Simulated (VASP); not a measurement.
**Pd: single point with PBE**

Pd:

```xyz
1
Lattice="1.0291 2.5728 2.5728 2.5728 1.0291 2.5728 2.5728 2.5728 1.0291" Properties=species:S:1:pos:R:3 pbc="T T T"
Pd    0.0000    0.0000    0.0000
```

This isn't the form of Pd at room conditions, which is fcc.

```yaml
Program: VASP 6.6.1
Task: single point
Functional: PBE
Potentials_or_basis: VASP PAW PBE potentials, release 64 (Pd)
Cutoff: 520 eV
k_mesh: 24 × 24 × 24
Occupations: gaussian, width 0.15 eV
Spin: no spin polarisation
```

```
Pressure               : 156.4 GPa
Band gap on the k mesh : none (metal or under the smearing width)
```

Stress tensor (GPa, compression positive):
```
156.41 -79.31 -79.31
-79.31 156.41 -79.31
-79.31 -79.31 156.41
```

Levels at points of the mesh, in eV from the Fermi level:
| k point | band 1 | band 2 | band 3 | band 4 | band 5 | band 6 | band 7 | band 8 | band 9 | band 10 |
| --- | --- | --- | --- | --- | --- | --- | --- | --- | --- | --- |
| (0.00, 0.00, 0.00) | -8.82 | -5.70 | -5.12 | -5.12 | 0.37 | 0.37 | 5.10 | 13.56 | 19.68 | 24.89 |
| (0.50, 0.00, 0.00) | -10.04 | -6.90 | -1.40 | -1.13 | 2.52 | 4.63 | 12.08 | 12.39 | 18.20 | 21.44 |
| (0.50, 0.50, 0.00) | -10.05 | -7.11 | -1.05 | -0.91 | 2.52 | 5.51 | 9.85 | 12.80 | 18.42 | 21.30 |
| (0.50, 0.50, 0.50) | -8.75 | -5.12 | -5.12 | -1.93 | -1.82 | 0.39 | 0.39 | 18.20 | 19.62 | 24.86 |

Run time: 12 min on 1 thread of AMD EPYC 7R43 64-Core Processor (Zen 3) (shared host), peak memory 0.3 GiB.

Caveat: the pressure on the cell as given is tens of GPa.
